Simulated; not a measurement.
PbSb: strain energy, fitted

PbSb, Fm-3m, a = 6.383 Å. The structure is a Materials Project entry; whether it is the stable form wasn't checked. The program: PBE, PAW, 420 eV, Γ-centred 10×10×8 mesh on 4 atoms, Gaussian smearing 0.10 eV; no spin polarisation. Series: strain along c alone, the other axes held, atoms fixed by symmetry; x is the strain in per cent. The axes a, b, c are those of the computed cell (4.513, 4.513, 6.383 Å), along [1 1 0], [-1 1 0], [0 0 1] of the cell named above. y is the free energy over the unstrained cell, V0 = 32.504 Å³/atom.

| x (%) | y (meV/atom) |
| --- | --- |
| -6.0 | 47.69 |
| -4.0 | ? |
| -2.0 | 4.51 |
| 0.0 | 0.00 |
| 2.0 | 3.91 |
| 4.0 | 14.33 |
| 6.0 | 28.91 |

**Question.** Fit y = c2 x² + c3 x³ to the other rows, turn c2 into a modulus, and predict the missing energy.

**Answer.** Least squares on the rows shown. y = 1.0642 x² − 0.043409 x³. In eV per unit strain² c2 is 10.64; this is C33 with relaxed ions (E = ½ C33 V0 ε²): 2 × 10.64 × 160.2 / (32.504) = 105 GPa. At x = -4.0 the fit asked for gives 19.81 meV/atom. The run gave 19.70 meV/atom, so the fit is 0.11 meV/atom too high, within twice the rms miss on the fitted rows (0.06 meV/atom).

Spin–orbit coupling is left out, which can shift energies with elements as heavy as these.

Cost: 7 of the runs behind this (PBE single point; inputs of 4 atoms) needed 30 to 34 s of wall time each (median 32 s), on one thread (processor not recorded). The program was a development build.
